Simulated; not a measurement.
Fe:

```xyz
1
Lattice="0.0247 1.7403 1.7688 1.7694 0.0076 1.7859 1.7913 1.7793 -0.0143" Properties=species:S:1:pos:R:3 pbc="T T T"
Fe    0.0000    0.0000    0.0000
```

This isn't the form of Fe at room conditions, which is bcc.

The cell isn't the ideal one: cell sheared at random, sigma 0.01, atoms nudged by 0.01 Å.

Program: an electronic-structure code. Alike in all runs: task projected density of states; potentials or basis built-in PAW; spin collinear, ferromagnetic start; cell sheared at random, sigma 0.01, atoms nudged by 0.01 Å; k mesh 7 × 7 × 7; cutoff (eV) 420; smearing fermi-dirac 0.05 eV; the mesh is coarse, so values aren't converged.

**Question.** Order these runs on this cell by their pressure, lowest first.
A. level BLYP
B. level PBEsol
C. level RPBE
D. level LDA
E. level revPBE

**Answer.** D (-29.0 GPa), B (-18.6 GPa), E (-4.3 GPa), C (-2.8 GPa), A (1.0 GPa).

Caveats: all runs use coarse meshes; the PAW data sets come from PBE, with cores solved anew for the run's functional, which leaves a small shift of forces and pressure; the pressure on the cell as given is tens of GPa (some runs).

Runs at the PBE level aren't shown here.

Run times: 5 timed runs behind this took 16 to 19 s of wall time each (median 18 s), on 2 threads of Arm Neoverse V1. Launch command: `dft run input.yaml --threads 2 --pin off --max-ram 5632MiB --backend cpu --events-out ev --progress --plain --runs-dir out`. The hosts were shared, and the program was a development build.
